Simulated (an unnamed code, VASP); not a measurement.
TiH2 in VASP and in the unnamed code

File INCAR:

```
PREC     = Accurate       # precision mode
ENCUT    = 520            # plane-wave cutoff, eV
EDIFF    = 1E-7           # SCF threshold, eV
ISMEAR   = 0              # smearing method
SIGMA    = 0.1            # smearing width, eV
LREAL    = False          # projectors in reciprocal space
LASPH    = True           # aspherical terms in the spheres
NELM     = 100            # most SCF steps
ALGO     = Fast           # electronic algorithm
ISIF     = 2              # what is computed and relaxed
LWAVE    = False          # write WAVECAR
LCHARG   = False          # write CHGCAR
GGA      = PE             # functional
NBANDS   = 14             # bands
```

File KPOINTS:

```
Automatic mesh
0
Gamma
  8 8 8
```

Contents of POSCAR:

```
TiH2
1.0
   -1.5965000000      1.5965000000      2.1335000000
    1.5965000000     -1.5965000000      2.1335000000
    1.5965000000      1.5965000000     -2.1335000000
Ti H
1 2
Direct
    0.0000000000      0.0000000000      0.0000000000
    0.7500000000      0.2500000000      0.5000000000
    0.2500000000      0.7500000000      0.5000000000
```

Input for the unnamed code:

```yaml
crystal:
  lattice:
    - [-1.5965, 1.5965, 2.1335]
    - [1.5965, -1.5965, 2.1335]
    - [1.5965, 1.5965, -2.1335]
  atoms:
    - { symbol: Ti, position: [0.0, 0.0, 0.0] }
    - { symbol: H, position: [0.75, 0.25, 0.5] }
    - { symbol: H, position: [0.25, 0.75, 0.5] }
basis:
  ecutwfc: 420
kpoints:
  mp_grid: { grid: [8, 8, 8] }
hamiltonian:
  xc: pbe
scf:
  occupations: { method: gaussian, width: 0.1 }
output:
  forces: true
  stress: true
  eigenvalues: true
```

Alike in both runs: task single point; functional PBE; k mesh 8 × 8 × 8; occupations gaussian, width 0.1 eV; no spin polarisation.

|  | VASP | unnamed code |
| --- | --- | --- |
| version | VASP 6.6.1 | unnamed code |
| potentials or method | VASP PAW PBE potentials, release 64 (Ti_sv, H) | scalar-relativistic, plane waves, PAW |
| plane-wave cutoff (eV) | 520 | 420 |
| valence electrons in the cell | 14 | 14 |

VASP gave:

* gap on the k mesh at the Fermi level (eV): none
* pressure (GPa): -1.1
* largest component of the traceless stress (GPa): 0.30

**Question.** Estimate the unnamed code's values.

**Answer.** gap on the k mesh at the Fermi level (eV): none; pressure (GPa): -1.0; largest component of the traceless stress (GPa): 0.29.

A gap of «none» marks a metal or a gap that the smearing closes.

Time and hardware:

|  | VASP | unnamed code |
| --- | --- | --- |
| wall time | not given | 0.63 s |
| run on | 1 core | 1 thread |
| processor | Intel Xeon 6975P-C (Granite Rapids) | Intel Xeon 6975P-C (Granite Rapids) |
| launch command | `mpirun -np 1 vasp_std > vasp.out` | `dft run input.yaml --threads 1 --pin off --max-ram 2560MiB --backend cpu --events-out ev --progress --plain --runs-dir out` |

Each run was timed once on a shared host, so it is rough. A run may also have computed things that aren't shown. The unnamed code was a development build. These times show the scale of the cost.
